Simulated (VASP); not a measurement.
## HgSe: single point with PBE

HgSe:

```
Hg Se
1.0
     0.00000    2.90461    2.90461
     2.90461    0.00000    2.90461
     2.90461    2.90461    0.00000
Hg Se
1 1
Direct
  0.98724 0.00593 0.01160
  0.49772 0.49541 0.51240
```

The cell comes from a database or a generator and needn't be the stable form of this composition.

The cell isn't the ideal one: atoms moved at random, drawn with an rms of 0.05 Å.

| Item | Value |
| --- | --- |
| Program | VASP 6.6.1 |
| Task | single point |
| Functional | PBE |
| Potentials or basis | VASP PAW PBE potentials, release 64 (Hg, Se) |
| Cutoff | 520 eV |
| k mesh | 8 × 8 × 8 |
| Occupations | fermi-dirac, width 0.05 eV |
| Spin | no spin polarisation |
| Further INCAR settings | ALGO = Normal; EDIFF = 1e-07; NBANDS = 16 |

| Property | Result |
| --- | --- |
| Pressure | -0.1 GPa |
| Largest force | 0.063 eV/Å |
| Band gap on the k mesh | none (metal or under the smearing width) |

Forces on the atoms (eV/Å):
```
Hg  -0.041  0.048  0.000
Se   0.041 -0.048  0.000
```

Levels at points of the mesh, in eV from the Fermi level:
| k point | band 5 | band 6 | band 7 | band 8 | band 9 | band 10 | band 11 | band 12 | band 13 | band 14 |
| --- | --- | --- | --- | --- | --- | --- | --- | --- | --- | --- |
| (0.00, 0.00, 0.00) | -6.36 | -6.36 | -1.48 | -1.02 | -1.02 | -1.01 | 9.05 | 9.06 | 9.10 | 9.55 |
| (0.50, 0.00, 0.00) | -6.12 | -6.12 | -5.11 | 0.10 | 0.10 | 2.80 | 4.24 | 5.09 | 5.10 | 11.31 |
| (0.00, 0.50, 0.00) | -6.12 | -6.12 | -5.11 | 0.10 | 0.10 | 2.80 | 4.24 | 5.09 | 5.10 | 11.31 |
| (0.00, 0.00, 0.50) | -6.12 | -6.12 | -5.11 | 0.10 | 0.10 | 2.81 | 4.24 | 5.10 | 5.10 | 11.32 |
| (0.50, 0.50, 0.50) | -6.12 | -6.12 | -5.11 | 0.10 | 0.10 | 2.81 | 4.24 | 5.10 | 5.10 | 11.32 |
| (0.50, 0.50, 0.00) | -6.03 | -5.60 | -4.22 | -2.37 | -2.33 | -2.14 | 6.10 | 9.13 | 9.89 | 9.90 |
| (0.00, 0.50, 0.50) | -6.03 | -5.60 | -4.22 | -2.36 | -2.33 | -2.15 | 6.10 | 9.13 | 9.89 | 9.89 |
| (0.50, 0.00, 0.50) | -6.03 | -5.61 | -4.23 | -2.35 | -2.33 | -2.15 | 6.10 | 9.13 | 9.89 | 9.89 |

Run time: 91 s on 1 thread of Intel(R) Xeon(R) Platinum 8488C (Sapphire Rapids), with other jobs on the host, peak memory 0.34 GiB.

Spin-orbit coupling is left out, which matters for the levels of Hg.
